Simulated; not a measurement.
Input and command of a calculation (plane waves; scalar-relativistic PAW potentials unless the input names others):

```yaml
crystal:
  lattice:
    - [0.0, 2.5346810848, 2.5346810848]
    - [2.5346810848, 0.0, 2.5346810848]
    - [2.5346810848, 2.5346810848, 0.0]
  atoms:
    - { symbol: Hg, position: [0.0, 0.0, 0.0] }
basis:
  ecutwfc: 420
kpoints:
  mp_grid: { grid: [12, 12, 12] }
hamiltonian:
  xc: pbe
scf:
  max_iter: 60
output:
  forces: true
  eigenvalues: true
  stress: true
```

```bash
dft run input.yaml --threads 1 --pin off --max-ram 2560MiB --backend cpu --events-out ev --progress --plain --runs-dir out
```

Question: What will the program do with this input?

Answer: The program refuses it, because of no occupation method (scf.occupations: {"method": "gaussian", "width": 0.01} → not typed). With the sound run's settings it is accepted.

Abridged log:
```
Error: YAML parse error: `scf.occupations.method` is required: fixed only where the cell keeps a band gap throughout the run, explicit beside scf.occupations.values (under evaluate: without them), else a smearing such as fermi_dirac (scf.occupations.width is optional; its entry in the input reference gives the default)
```